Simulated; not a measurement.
# Structure optimisation: terbium, hcp

Method: DFT, revPBE, plane waves (420 eV) with PAW, scalar-relativistic. (PAW data from PBE, frozen cores regenerated.)

k-point mesh 10×10×6, Fermi-Dirac smearing 0.05 eV, starting moments 6.00, -6.00 μB. Cell and atoms relax.

Starting structure:

```xyz
2
Lattice="3.6010 0.0000 0.0000 -1.8005 3.1186 0.0000 0.0000 0.0000 5.6936" Properties=species:S:1:pos:R:3 pbc="T T T"
Tb    0.0000    2.0790    1.4234
Tb    1.8005    1.0395    4.2702
```

Question: The pressure at the start is 1.5 GPa. By how much does the volume change?

Answer: From 31.97 to 33.79 Å³ per atom, 5.7 %. The final cell has a = 3.650 Å, c = 5.855 Å (c/a = 1.604).

Question: How much energy does the relaxation gain?

Answer: 9.1 meV per atom.

Question: Which magnetic state does it end in?

Answer: antiferromagnetic, largest moment 5.94 μB in the atomic sphere; moments 5.94, -5.94 μB.

Open f shells have many self-consistent states, so the state found may not be the lowest.

Run time: the revPBE relaxation behind this (2 atoms in its input) took 42 s of wall time on 4 threads (processor not recorded). The program was a development build.
